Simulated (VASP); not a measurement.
Crystal: In2Pt.

```
Pt In
1.0
     0.00000    3.21319    3.21319
     3.21319    0.00000    3.21319
     3.21319    3.21319    0.00000
Pt In
1 2
Direct
  0.00000 0.00000 0.00000
  0.25000 0.25000 0.25000
  0.75000 0.75000 0.75000
```

```yaml
Program: VASP 6.6.1
Task: relaxation of cell and atoms
Functional: PBE
Potentials_or_basis: VASP PAW PBE potentials, release 64 (Pt, In_d)
Cutoff: 600 eV
k_mesh: 9 × 9 × 9
Occupations: fermi-dirac, width 0.1 eV
Spin: no spin polarisation
```

At the start: pressure 2.3 GPa; volume 22.12 Å³/atom.

Task: Where does the relaxation end?

Result: Over 3 steps the energy falls by 3.7 meV/atom and the volume is 22.64 Å³/atom (+2.4 %); space group Fm-3m (No. 225, to 0.05 Å).

Step by step:
| step | energy change (eV) | largest force (eV/Å) | pressure (GPa) | volume (Å³) |
| --- | --- | --- | --- | --- |
| 1 | 0.0000 | 0.0000 | 2.29 | 66.35 |
| 2 | -0.0020 | 0.0000 | -1.86 | 69.43 |
| 3 | -0.0110 | 0.0000 | 0.01 | 67.93 |

Final structure:
```
Pt In
1.0
     0.00000    3.23851    3.23851
     3.23851    0.00000    3.23851
     3.23851    3.23851    0.00000
Pt In
1 2
Direct
  0.00000 0.00000 0.00000
  0.25000 0.25000 0.25000
  0.75000 0.75000 0.75000
```

Timing: the PBE cell relaxation behind this (3 atoms in its input) took 61 s on one MPI rank of Intel Xeon 6975P-C (Granite Rapids). Launch command: `mpirun -np 1 vasp_std > vasp.out`. The host was shared, so the time is rough.
